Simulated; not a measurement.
## ZnGeAs2: convergence with k mesh

The system is ZnGeAs2.

```
CELL_PARAMETERS angstrom
4.04554 0.00000 0.00000
0.00000 4.04554 0.00000
0.00000 0.00000 5.75165
ATOMIC_POSITIONS crystal
As 0.00000 0.50000 0.24250
As 0.50000 0.00000 0.75750
Ge 0.00000 0.00000 0.50000
Zn 0.50000 0.50000 0.00000
```

Measurements of this composition are mostly on another form, of space group No. 122.

| Property | Result |
| --- | --- |
| Program | unnamed code |
| Task | convergence study |
| Functional | r2SCAN |
| Potentials or basis | JTH PAW |
| Cutoff | 1350 eV (not typed: the program's choice for these potentials) |
| k mesh | 2 × 2 × 2 |
| Occupations | gaussian, width 0.1 eV |
| Spin | no spin polarisation |

These are the settings of the first run; the series varies k mesh, with any setting tied to it.

Hardware: 2 threads of Arm Neoverse V1, with other jobs on the host.

```
     k mesh  energy less the tightest run, at zero smearing (meV/atom)  pressure (GPa)  largest force (eV/Å)  SCF cycles  CPU time (s)  peak memory (GiB)
  2 × 2 × 2                                                     394.59            2.22                 0.256          10            38                  2
  3 × 3 × 2                                                      70.61           -1.58                 0.119           8            35                1.9
  4 × 4 × 3                                                      23.48           -2.40                 0.106           9            55                1.9
  5 × 5 × 4                                                       7.85           -2.61                 0.073           9            81                1.9
  6 × 6 × 4                                                       1.96           -2.59                 0.057           9           120                  2
  8 × 8 × 5                                                       0.85           -2.68                 0.056          11           200                2.1
  9 × 9 × 7                                                       0.42           -2.69                 0.054          11           250                2.2
11 × 11 × 8                                                       0.00           -2.70                 0.053          10           400                2.5
```

Against the tightest run, the energy stays within 1 meV/atom from 8 × 8 × 5 on; the pressure stays within 0.1 GPa from 8 × 8 × 5 on; the largest force stays within 0.005 eV/Å from 6 × 6 × 4 on. Meshes of other sizes hit other points, so gaps and Fermi surfaces needn't settle smoothly. The tightest run that finished is the yardstick and may itself not be fully converged.
